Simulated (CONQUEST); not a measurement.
Crystal: InS.

```
In S
1.0
     3.94000    0.00000    0.00000
     0.00000    4.44300    0.00000
     0.00000    0.00000   10.64200
In S
4 4
Direct
  0.50000 0.37500 0.62100
  0.50000 0.62500 0.37900
  0.00000 0.87500 0.87900
  0.00000 0.12500 0.12100
  0.50000 0.50500 0.85500
  0.50000 0.49500 0.14500
  0.00000 0.00500 0.64500
  0.00000 0.99500 0.35500
```

* Program: CONQUEST 1.3
* Task: single point
* Functional: PBE
* Potentials or basis: PseudoDojo NC PBE, DZP, grid cutoff 120 Ha
* k mesh: 7 × 6 × 3
* Occupations: fermi-dirac, width 0.05 eV
* Spin: no spin polarisation

On this cell: pressure 3.0 GPa; largest force 0.366 eV/Å; band gap on the k mesh 0.78 eV, indirect (least direct gap 1.44 eV).

The same run follows on a disturbed copy (atoms moved at random, drawn with an rms of 0.05 Å):

```
In S
1.0
     3.94000    0.00000    0.00000
     0.00000    4.44300    0.00000
     0.00000    0.00000   10.64200
In S
4 4
Direct
  0.49082 0.37310 0.61689
  0.50244 0.62401 0.38042
  0.00812 0.87144 0.87767
  0.00377 0.13297 0.11839
  0.50827 0.49009 0.85646
  0.49811 0.49692 0.14588
  0.00147 0.01141 0.65076
  0.99228 0.99313 0.35302
```

**Question.** What does the disturbed cell give?

**Answer.** The energy moves by +4.4 meV/atom; pressure 3.1 GPa; largest force 0.560 eV/Å; band gap on the k mesh 0.85 eV, indirect (least direct gap 1.51 eV).

Forces in eV/Å, atoms in the order of the input:
```
In   0.185  0.225  0.454
In  -0.154 -0.051 -0.227
In   0.002 -0.044  0.555
In  -0.101 -0.379 -0.135
S   -0.061  0.176 -0.528
S    0.084  0.245  0.355
S   -0.158 -0.360 -0.284
S    0.207  0.178 -0.194
```

Stress tensor (GPa, compression positive):
```
 3.52  0.64 -0.08
 0.64  2.76 -0.22
-0.08 -0.22  3.07
```

Caveats: spin-orbit coupling is left out, which moves the levels of the heavy elements; an odd mesh through Γ misses points on the zone boundary, where band edges often lie; the cell's inner coordinates are idealised or old, which leaves forces on the atoms; the basis of atomic orbitals isn't converged, which shifts pressures, moduli and gaps.

Time and hardware: of two timed runs behind this (PBE single point), the shorter took 1.7 min of wall time and the longer 2.4 min, on one thread of Intel Xeon Platinum 8488C (Sapphire Rapids). Launch command: `OMP_NUM_THREADS=1 Conquest`. The hosts were shared with other jobs.
